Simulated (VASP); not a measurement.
# BP (F-43m) in VASP: a series of runs

One crystal, BP, is run at these levels: r2SCAN; tasks: single point.

All numbers are computed with VASP 6.6.1; they aren't measurements. Logs are shortened: lines on timing, memory, paths and dates and some standing lists are left out, and cuts for length are marked.

## Step 1: The crystal as given

It takes space group F-43m (No. 216, cubic). Conventional cell: a = 4.538 Å, b = 4.538 Å, c = 4.538 Å, α = 90.00°, β = 90.00°, γ = 90.00°. P (site symmetry -43m) is surrounded by 4 B at 1.97 Å. B (site symmetry -43m) has 4 P at 1.97 Å as nearest neighbours.

## Step 2: Single point, r2SCAN

INCAR

```
SYSTEM = BP
PREC = Accurate
ENCUT = 460
EDIFF = 1E-7
ISMEAR = 0
SIGMA = 0.05
LREAL = .FALSE.
LASPH = .TRUE.
NELM = 100
ALGO = Normal
ISIF = 2
LWAVE = .FALSE.
LCHARG = .FALSE.
METAGGA = R2SCAN
LMIXTAU = .TRUE.
ADDGRID = .FALSE.
```

KPOINTS

```
regular mesh
0
G
  4 4 4
  0 0 0
```

POSCAR

```
BP
1.0
    0.0000000000      2.2690000000      2.2690000000
    2.2690000000      0.0000000000      2.2690000000
    2.2690000000      2.2690000000      0.0000000000
P B
1 1
Direct
    0.7500000000      0.7500000000      0.7500000000
    0.0000000000      0.0000000000      0.0000000000
```

Potentials or basis: VASP PAW PBE potentials, release 64 (P, B).

The run is started by

```sh
$ cat potpaw_PBE.64/P/POTCAR potpaw_PBE.64/B/POTCAR > POTCAR
$ mpirun -np 1 vasp_std > vasp.out
```

OUTCAR:

```text
SYSTEM = BP
   PREC = Accurate
   ENCUT = 460
   EDIFF = 1E-7
   ISMEAR = 0
   LREAL = .FALSE.
   LASPH = .TRUE.
   NELM = 100
   ISIF = 2
   METAGGA = R2SCAN

 Found      8 irreducible k-points:

 Following reciprocal coordinates:
            Coordinates               Weight
  0.000000  0.000000  0.000000      1.000000
  0.250000  0.000000  0.000000      8.000000
  0.500000  0.000000  0.000000      4.000000
  0.250000  0.250000  0.000000      6.000000
  0.500000  0.250000  0.000000     24.000000
 -0.250000  0.250000  0.000000     12.000000
   k-points           NKPTS =      8   k-points in BZ     NKDIM =      8   number of bands    NBANDS=      8
   number of dos      NEDOS =    301   number of ions     NIONS =      2
   total plane-waves  NPLWV =  13824
   dimension x,y,z NGX =    24 NGY =   24 NGZ =   24
   dimension x,y,z NGXF=    48 NGYF=   48 NGZF=   48
   ions per type =               1   1
   NGX,Y,Z   is equivalent  to a cutoff of  12.43, 12.43, 12.43 a.u.
   NGXF,Y,Z  is equivalent  to a cutoff of  24.87, 24.87, 24.87 a.u.
 SYSTEM =  BP
   PREC   = accura    normal or accurate (medium, high low for compatibility)
   ISTART =      0    job   : 0-new  1-cont  2-samecut
   ICHARG =      2    charge: 1-file 2-atom 10-const
   ISPIN  =      1    spin polarized calculation?
   LNONCOLLINEAR =      F non collinear calculations
   LSORBIT =      F    spin-orbit coupling
   LASPH  =      T    aspherical Exc in radial PAW
   ENCUT  =  460.0 eV  33.81 Ry    5.81 a.u.   5.61  5.61  5.61*2*pi/ulx,y,z
   NELM   =    100;   NELMIN=  2; NELMDL= -5     # of ELM steps
   EDIFF  = 0.1E-06   stopping-criterion for ELM
   LREAL  =      F    real-space projection
   EDIFFG = 0.1E-05   stopping-criterion for IOM
   NSW    =      0    number of steps for IOM
   IBRION =     -1    ionic relax: 0-MD 1-quasi-New 2-CG
   NFREE  =      0    steps in history (QN), initial steepest desc. (CG)
   ISIF   =      2    stress and relaxation
   ISYM   =      2    0-nonsym 1-usesym 2-fastsym
   POTIM  = 0.5000    time-step for ionic-motion
   TEBEG  =    0.0;   TEEND  =   0.0 temperature during run
   PSTRESS=    0.0 pullay stress
   NELECT =       8.0000    total number of electrons
   NUPDOWN=      -1.0000    fix difference up-down
   EMIN   =  10.00;   EMAX   =-10.00  energy-range for DOS
   EFERMI =   0.00;   METHOD = LEGACY
   ISMEAR =     0;   SIGMA  =   0.05  broadening in eV -4-tet -1-fermi 0-gaus
   EFERMI_NEDOS =   21; number of points for ismear=-14 and -15
   IALGO  =     38    algorithm
   IMIX   =      4    mixing-type and parameters
     AMIX     =   0.40;   BMIX     =  1.00
     AMIX_MAG =   1.60;   BMIX_MAG =  1.00
  volume/ion in A,a.u.               =      11.68        78.83
  Fermi-wavevector in a.u.,A,eV,Ry     =   1.145320  2.164342 17.847562  1.311759
  Thomas-Fermi vector in A             =   2.282009
   LORBIT       =      0    0 simple, 1 ext, 2 COOP (PROOUT), +10 PAW based schemes
   METAGGA = R2SCAN    functional components
   LHFCALC =     F    Hartree Fock is set to
   AEXX    =    0.0000 exact exchange contribution
   IVDW    =     0    specifies the selected vdW correction
   LEPSILON=     F    determine dielectric tensor
   LRPA    =     F    only Hartree local field effects (RPA)
 non-spin polarized calculation
 Gauss-broadening in eV      SIGMA  =   0.05
  energy-cutoff  :      460.00
  volume of cell :       23.36
 maximum number of plane-waves:       544
 NGX is ok and might be reduce to    24
   NGX = 11   NGY = 11   NGZ = 11

 number of electron       8.0000000 magnetization

 Free energy of the ion-electron system (eV)
  ---------------------------------------------------
  ext. energy  EPLUGINS =         0.00000000
  ---------------------------------------------------
  free energy    TOTEN  =       -17.13705590 eV

  energy without entropy =      -17.13705590  energy(sigma->0) =      -17.13705590

 E-fermi :   7.6654     XC(G=0): -11.4824

 val. band max:        7.4259297139   @ k =   0.0000   0.0000   0.0000
 cond. band min:       8.9459042613   @ k =   0.5000   0.5000   0.0000
 fundamental gap:      1.5199745473
 Fermi energy:         7.6653547149

 k-point     1 :       0.0000    0.0000    0.0000
  band No.  band energies     occupation
      1      -8.8403      2.00000
      2       7.4259      2.00000
      3       7.4259      2.00000
      4       7.4259      2.00000
      5      11.0547      0.00000
      6      11.0547      0.00000
      7      11.0547      0.00000
      8      15.4414      0.00000

 k-point     2 :       0.2500    0.0000    0.0000
  band No.  band energies     occupation
      1      -7.6782      2.00000
      2       2.3213      2.00000
      3       6.2399      2.00000
      4       6.2399      2.00000
      5      11.7746      0.00000
      6      12.5048      0.00000
      7      12.5048      0.00000
      8      17.8088      0.00000

 k-point     3 :       0.5000    0.0000    0.0000
  band No.  band energies     occupation
      1      -5.3463      2.00000
      2      -2.0832      2.00000
      3       5.5585      2.00000
      4       5.5585      2.00000
      5      11.5574      0.00000
      6      12.4399      0.00000
      7      12.4399      0.00000
      8      18.3214      0.00000

 k-point     4 :       0.2500    0.2500    0.0000
  band No.  band energies     occupation
      1      -7.2816      2.00000
      2       3.5137      2.00000
      3       4.5349      2.00000
      4       4.5349      2.00000
      5       9.4470      0.00000
      6      12.7461      0.00000
      7      15.6850      0.00000
      8      15.6850      0.00000

 k-point     5 :       0.5000    0.2500    0.0000
  band No.  band energies     occupation
      1      -4.9175      2.00000
      2      -0.7109      2.00000
      3       2.4026      2.00000
      4       4.0515      2.00000
      5      10.2102      0.00000
      6      14.3116      0.00000
      7      16.1107      0.00000
      8      16.3617      0.00000

 k-point     6 :      -0.2500    0.2500    0.0000
  band No.  band energies     occupation
      1      -5.8694      2.00000
      2       0.5896      2.00000
      3       1.9254      2.00000
      4       5.3729      2.00000
      5      11.6067      0.00000
      6      14.2339      0.00000
      7      15.4540      0.00000
      8      16.8657      0.00000

 [... further k-points ...]

------------------------ aborting loop because EDIFF is reached ----------------------------------------

  FORCE on cell =-STRESS in cart. coord.  units (eV):
  Direction    XX          YY          ZZ          XY          YZ          ZX
  --------------------------------------------------------------------------------------
  -------------------------------------------------------------------------------------
  Total        0.0675788      0.0675788      0.0675788      0.0000000      0.0000000      0.0000000
  in kB        4.6343351      4.6343351      4.6343351      0.0000000      0.0000000      0.0000000
  external PRESSURE =       4.6343351 kB  Pullay stress =       0.0000000 kB

 VOLUME and BASIS-vectors are now :
 -----------------------------------------------------------------------------
  energy-cutoff  :      460.00
  volume of cell :       23.36
      direct lattice vectors                 reciprocal lattice vectors
     0.000000000  2.269000000  2.269000000    -0.220361393  0.220361393  0.220361393
     2.269000000  0.000000000  2.269000000     0.220361393 -0.220361393  0.220361393
     2.269000000  2.269000000  0.000000000     0.220361393  0.220361393 -0.220361393

 POSITION                                       TOTAL-FORCE (eV/Angst)
 -----------------------------------------------------------------------------------
      3.40350      3.40350      3.40350         0.000000      0.000000      0.000000
      0.00000      0.00000      0.00000        -0.000000     -0.000000     -0.000000
 -----------------------------------------------------------------------------------
    total drift:                               -0.000000     -0.000000     -0.000000

  FREE ENERGIE OF THE ION-ELECTRON SYSTEM (eV)
  ---------------------------------------------------
  free  energy   TOTEN  =       -17.1370558976 eV

  energy  without entropy=      -17.1370558976  energy(sigma->0) =      -17.13705590
```

It took 10 s on 1 thread of Intel Xeon 6975P-C (Granite Rapids), shared host; peak memory 0.13 GiB.

The run converged, but some of its settings lie outside the range that counts as converged, so its numbers aren't taken as properties of the crystal.

What came out:

```
Free energy            : -17.1371 eV
Pressure               : 0.5 GPa
Band gap on the k mesh : 1.52 eV, indirect (least direct gap 3.63 eV)
```

Caveat: the k mesh is coarse (spacing up to 0.60 Å⁻¹), so the values aren't converged; the PAW data sets were made with another functional, which shifts forces and pressure a little.

## Step 3: Single point, r2SCAN

INCAR is that of step 2.

KPOINTS is that of step 2.

POSCAR

```
BP
1.0
    0.0000000000      2.2690000000      2.2690000000
    2.2690000000      0.0000000000      2.2690000000
    2.2690000000      2.2690000000      0.0000000000
P B
1 1
Direct
    0.7505190000      0.7644060000      0.7695830000
   -0.0083380000     -0.0190460000     -0.0237920000
```

Potentials or basis: VASP PAW PBE potentials, release 64 (P, B).

The run is started by

```sh
$ cat potpaw_PBE.64/P/POTCAR potpaw_PBE.64/B/POTCAR > POTCAR
$ mpirun -np 1 vasp_std > vasp.out
```

It took 19 s on 1 thread of Intel Xeon 6975P-C (Granite Rapids), shared host; peak memory 0.13 GiB.

The run converged, but some of its settings lie outside the range that counts as converged, so its numbers aren't taken as properties of the crystal.

Results:

```
Free energy            : -16.4838 eV
Pressure               : 6.6 GPa
Largest force          : 6.131 eV/Å
Band gap on the k mesh : none (metal or under the smearing width)
```

Caveat: the k mesh is coarse (spacing up to 0.60 Å⁻¹), so the values aren't converged; the PAW data sets were made with another functional, which shifts forces and pressure a little.

## Step 4: For comparison

An earlier run on the cell as given: functional PBEsol; potentials or basis VASP PAW PBE potentials, release 64 (P, B); cutoff 520 eV; k mesh 10 × 10 × 10; occupations fermi-dirac, width 0.05 eV; no spin polarisation.

- Pressure: -1.9 GPa
- Band gap on the k mesh: 1.13 eV, indirect (least direct gap 3.36 eV)
